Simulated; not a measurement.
## Gradients around a point defect in CaO with phosphorus replacing O

Defect: phosphorus replacing O, cell charge -1, 54 atoms; a supercell of CaO (rock salt type, Fm-3m) built from an entry of the Crystallography Open Database (COD), with the ions relaxed around the defect (PBE).

Space group Fm-3m (No. 225); a = 14.4390 Å.

| site | Wyckoff | site symmetry | x | y | z |
| --- | --- | --- | --- | --- | --- |
| Ca1 | 32f | .3m | 0.3340 | 0.8340 | 0.8340 |
| Ca2 | 24e | 4m.m | 0.5000 | 0.0000 | 0.8230 |
| Ca6 | 48h | m.m2 | 0.8330 | 0.1670 | 0.0000 |
| Ca27 | 4a | m-3m | 0.0000 | 0.5000 | 0.5000 |
| P | 4b | m-3m | 0.5000 | 0.0000 | 0.0000 |
| O29 | 48i | m.m2 | 0.6704 | 0.1704 | 0.0000 |
| O32 | 32f | .3m | 0.8334 | 0.1666 | 0.1666 |
| O42 | 24e | 4m.m | 0.0000 | 0.5000 | 0.3365 |

One atom of each set is listed; the run and its k-mesh use a cell of 54 atoms with edges of 10.21, 10.21, 10.21 Å.

The numbers come from a DFT calculation (PBE, plane waves and PAW, scalar-relativistic, 420 eV cutoff, Γ-centred 2×2×2 k-points, Fermi–Dirac smearing 0.01 eV, cell charge -1).

C_Q = eQV_zz/h, which is 24.18 MHz for Q = 1 b and V_zz = 10²¹ V/m²; η = (V_xx − V_yy)/V_zz.

Moments used: Q(43Ca) = -40.80 mb; Q(17O) = -25.58 mb. A dash for C_Q marks nuclei without such a moment.

(1) What gradients do the nuclei at and around the defect feel?

Results:

(1) The run is not spin-polarised.

```tsv
site	atoms alike	distance (Å)	V_zz (10²¹ V/m²)	η	C_Q (MHz)
P	1	0.00	0.00	–	–
Ca2	6	2.56	-4.62	0.00	4.56
O29	12	3.48	-1.05	0.27	0.647
Ca1	8	4.15	0.36	0.00	-0.360
O42	6	4.86	-0.97	0.00	0.599
Ca6	12	5.38	-0.92	0.04	0.907
O32	8	5.89	0.090	0.00	-0.055
Ca27	1	7.22	0.00	–	0
```

In the pure host every site is cubic and has no gradient, so all of these come from the defect and its images.

The impurity has 6 Ca at 2.56 Å.

The defect repeats with the cell of 54 atoms, so it feels its images. Ca6, O32 and Ca27 lie about as near to a second image as to the first, so V_zz and η there (zeros too) aren't those beside a lone defect. The relaxation keeps the site symmetry m-3m of the start, so the impurity can't leave its site; a start off the site could end lower. A uniform background compensates the cell's charge.

The run behind this (54 atoms in its input) took 2.7 min of wall time on one thread of Intel Xeon Platinum 8375C (Ice Lake), with a peak memory of 1.7 GiB. Launch command: `dft run input.yaml --threads 1 --pin off --max-ram 3072MiB --backend cpu --events-out ev --progress --plain --runs-dir out`. The machine was shared with other jobs. The program was a development build.
